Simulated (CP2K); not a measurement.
## CuCl in CP2K: the effect of Hubbard term

The system is CuCl.

```xyz
4
Lattice="3.9100 0.0000 0.0000 -1.9550 3.3862 0.0000 0.0000 0.0000 6.4200" Properties=species:S:1:pos:R:3 pbc="T T T"
Cu    1.9550    1.1287    3.2100
Cu    0.0000    2.2574    0.0000
Cl    1.9550    1.1287    5.6817
Cl    0.0000    2.2574    2.4717
```

Alike in all runs:

```yaml
Program: CP2K 2026.2
Task: single point
Functional: LDA
Potentials_or_basis: GTH_POTENTIALS Cu GTH-PADE-q11, Cl GTH-PADE-q7; DZVP-MOLOPT-SR-GTH basis
Density_cutoff: 6123 eV
k_mesh: 6 × 6 × 3
Occupations: fermi-dirac, width 0.05 eV
Spin: no spin polarisation
SCF_solver: diagonalisation with k points
Quickstep_method: GPW
EPS_DEFAULT: 1.0E-10
EPS_SCF: 1.0E-6
MAX_SCF: 100
SCF_GUESS: ATOMIC
k_points_reduced_by_the_point_group: yes
Mesh_centred_on_Gamma: yes
```

```csv
Hubbard term,gap on the mesh (eV),largest force (eV/Å)
none,?,?
Cu d U = 2.0 eV,1.08,0.07
Cu d U = 4.0 eV,1.95,0.08
Cu d U = 6.0 eV,2.67,0.05
Cu d U = 8.0 eV,3.16,0.03
```

**Question.** What does the run with Hubbard term none give?

**Answer.** gap on the mesh 0.20 eV; largest force 0.03 eV/Å.

Worked out: A parabola through the other rows of the gap on the mesh, of slope 0.586 eV per eV there, extrapolates to 0.00 eV, against the run's 0.20. A parabola through the other rows of the largest force, of slope 0.0113 eV/Å per eV there, extrapolates to 0.06 eV/Å, against the run's 0.03.

Caveats: the basis of atomic orbitals isn't converged, which shifts pressures, moduli and gaps; the U term came out negative, which shows unphysical Mulliken occupations (some runs); this program's U acts on Mulliken populations of all basis functions of the shell, so it isn't the U of plane-wave codes (some runs); energies scatter by some meV and the pressure isn't listed (some runs).

Wall time of the runs with 4 atoms in the input: LDA+U single point (4 runs), 51 to 61 s each; LDA single point, 58 s. They ran on one thread of AMD EPYC 7R43 (Zen 3). Launch command: `OMP_NUM_THREADS=1 cp2k.psmp -i cucl_scf.inp -o cucl_scf.out`. This isn't a like-for-like benchmark. The hosts were shared with other jobs.
